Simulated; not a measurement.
All numbers below come from an electronic-structure code, DFT PBE, scalar-relativistic, plane waves, PAW. Settings: cutoff 420 eV, Γ-centred meshes spaced at most about 0.3 Å⁻¹, and about 0.25 Å⁻¹ or finer for metals (2π included), Gaussian smearing. Spin is collinear in cells that carry moments; the others ran without spin or lost their moments.

All energies are static (0 K, no zero-point motion).

**Question.** Which of these relaxed structures of Cr3B4 is the lowest in energy?
1.
(no moments)
```
CELL_PARAMETERS angstrom
2.86425 0.00000 0.00000
-1.43213 2.48051 0.00000
0.00000 0.00000 8.42269
ATOMIC_POSITIONS crystal
Cr 0.00000 0.00000 0.17130
Cr 0.00000 0.00000 0.82870
Cr 0.00000 0.00000 0.50000
B 0.33333 0.66667 0.33942
B 0.66667 0.33333 0.66058
B 0.66667 0.33333 0.99927
B 0.33333 0.66667 0.00073
```

2.
(parallel moments up to 1.1 μB)
```
CELL_PARAMETERS angstrom
2.43367 -4.02229 0.00000
2.43367 4.02229 0.00000
0.00000 0.00000 3.01806
ATOMIC_POSITIONS crystal
Cr 0.33972 0.66028 0.00000
Cr 0.66028 0.33972 0.00000
Cr 0.00000 0.00000 0.00000
B 0.68680 0.68680 0.50000
B 0.31320 0.31320 0.50000
B 0.00000 0.50000 0.50000
B 0.50000 0.00000 0.50000
```

**Answer.** 1. The other, cell 2, lies 103 meV/atom higher. Forms: cell 1 P-3m1; cell 2 Cmmm. Counting B atoms around Cr (those within 1.25 times the shortest such distance or 1.15 times the sum of covalent radii, 1.27 where that leaves under three; a slash parts the counts of unlike sites): cell 1 has Cr 6/9; cell 2 has Cr 4/8. Cell 1 holds B–B nets (shortest 1.65 Å); cell 2 holds B–B pairs (shortest 1.82 Å). Both come from invented guesses. The lowest form computed isn't among them: it has space group Immm (No. 71), 8.0 Å³/atom, is reached from a cell as deposited in COD and lies 275 meV/atom below the best shown.

The magnetic state reached may not be the lowest. Cells relaxed within their symmetry can be saddle points. Some structure types and database cells were kept out of the candidates from the start, so a known form may be missing.
